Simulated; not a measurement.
## BaO: equation of state with PBE

Crystal: BaO.

```
CELL_PARAMETERS angstrom
0.00000 2.75000 2.75000
2.75000 0.00000 2.75000
2.75000 2.75000 0.00000
ATOMIC_POSITIONS crystal
Ba 0.00000 0.00000 0.00000
O 0.50000 0.50000 0.50000
```

```yaml
Program: an electronic-structure code
Task: equation of state
Functional: PBE
Potentials_or_basis: all-electron LAPW, scalar-relativistic
Basis_error_allowed: 0.0005 eV/atom
k_mesh: 8 × 8 × 8
Occupations: fermi-dirac, width 0.05 eV
Spin: no spin polarisation
```

The equilibrium volume is 21.65 Å³/atom, the bulk modulus is 69 GPa and the pressure derivative of the bulk modulus is 4.6.

Energy against volume, from the lowest point:
```
volume (Å³/atom)  energy (meV/atom)
          19.549              52.88
          19.965              32.68
          20.381              17.80
          20.797               7.72
          21.213               1.93
          21.629               0.00
          22.045               1.53
```

All runs of the series together: 47 s on 1 thread of Arm Neoverse V1 (shared host).

The run has no spin-orbit coupling, so splittings on Ba are missing. PBE usually gives volumes a little too large and moduli too small.
